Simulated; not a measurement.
Runs of the program on NbTe2. It takes space group P-3m1 (No. 164, trigonal). Conventional cell: a = 3.720 Å, b = 3.720 Å, c = 7.148 Å, α = 90.00°, β = 90.00°, γ = 120.00°. Te (site symmetry 3m) has 3 Nb at 2.81 Å as nearest neighbours. Around Nb (site symmetry -3m) lie 6 Te at 2.81 Å. Measurements of this composition are mostly on another form, of space group No. 12.

| level | U | hubbard projectors | double counting | gap on the mesh (eV) | pressure (GPa) | relaxed volume (Å³/atom) |
| --- | --- | --- | --- | --- | --- | --- |
| r2SCAN | - | - | - | none | 0.0 | 28.19 |
| r2SCAN+U | Nb d U = 2 eV | ortho-atomic (the default) | fll (the default) | none | 0.0 | (a) |
| r2SCAN+D4 | - | - | - | none | 0.0 | 27.35 |
| r2SCAN+D3(BJ)-ATM | - | - | - | none | 0.0 | 27.10 |
| r2SCAN+U | Nb d U = 5 eV | ortho-atomic (the default) | fll (the default) | none | 0.0 | 30.34 |
| r2SCAN+rVV10 | - | - | - | none | 0.0 | 27.01 |
| r2SCAN+U | Nb d U = 8 eV | ortho-atomic (the default) | fll (the default) | none | 0.0 | (b) |

Alike in all rows: task relaxation of cell and atoms; potentials or basis built-in PAW; no spin polarisation; cell relaxed; k mesh 8 × 8 × 4; cutoff (eV) 500; smearing fermi-dirac 0.05 eV.

Q: Estimate the missing entries.

A: (a) 28.63; (b) 34.24.

Caveats: the plane-wave basis is chosen anew once the cell has moved, so the energies of steps on either side of that aren't comparable; the PAW data sets come from PBE, with cores solved anew for the run's functional, which leaves a small shift of forces and pressure; U without spin polarisation on a metal has little footing (some runs); the U is typed as a test and isn't derived for this compound (some runs); the volume moved by over 15 % (some runs).

A k mesh can miss the band edges, and the runs leave out spin-orbit coupling on Nb, Te.

A gap of «none» marks a metal or a gap under the smearing width.

Timing: 7 timed runs behind this (inputs of 3 atoms) took 34 to 87 s of wall time each (median 53 s), on 2 threads of Arm Neoverse V1. Of these: r2SCAN cell relaxation, 36 s; r2SCAN+D4 cell relaxation, 42 s; r2SCAN+U cell relaxation (3 runs), 34 to 87 s each. Launch command: `dft run input.yaml --threads 2 --pin off --max-ram 5632MiB --backend cpu --events-out ev --progress --plain --runs-dir out`. The times give a sense of scale, and aren't a controlled comparison. The hosts were shared, and the program was a development build.
